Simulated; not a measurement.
**PbO (Litharge): the effect of functional**

The system is PbO (Litharge).

```
CELL_PARAMETERS angstrom
4.06826 0.00000 0.00000
0.00000 4.06826 0.00000
0.00000 0.00000 5.10826
ATOMIC_POSITIONS crystal
Pb 0.50000 0.00000 0.76000
Pb 0.00000 0.50000 0.24000
O 0.50000 0.50000 0.00000
O 0.00000 0.00000 0.00000
```

The cell isn't the ideal one: volume scaled by 1.06.

Alike in all runs:

```yaml
Program: an electronic-structure code
Task: single point
Potentials_or_basis: all-electron LAPW, scalar-relativistic
Basis_error_allowed: 0.002 eV/atom
k_mesh: 7 × 7 × 6
Occupations: fermi-dirac, width 0.05 eV
Spin: no spin polarisation
```

```tsv
functional	cutoff	gap on the mesh (eV)	pressure (GPa)	largest force (eV/Å)
LDA	281 eV (chosen from the basis error)	?	?	?
PBEsol	281 eV (chosen from the basis error)	1.44	-5.0	1.01
r2SCAN	282 eV (chosen from the basis error)	1.79	-4.7	1.10
```

**Question.** What does the run with functional LDA give?

**Answer.** gap on the mesh 1.45 eV; pressure -7.4 GPa; largest force 1.26 eV/Å.

Caveats: spin-orbit coupling is left out, which as a rule narrows the gap of such compounds by several tenths of an eV; an odd mesh through Γ misses points on the zone boundary, where band edges often lie; forces of over 1 eV/Å show positions far from the minimum, so gaps and moduli don't describe the material at rest.

Wall time of the runs with 4 atoms in the input: LDA single point, 55 s; PBEsol single point, 64 s; r2SCAN single point, 66 s. They ran on 2 threads of AMD EPYC 7R43 (Zen 3). Launch command: `dft run input.yaml --threads 2 --pin off --max-ram 6144MiB --backend cpu --events-out ev --progress --plain --runs-dir out`. Each time covers all that its run computed. The hosts were shared, so the times are rough. The program was a development build.
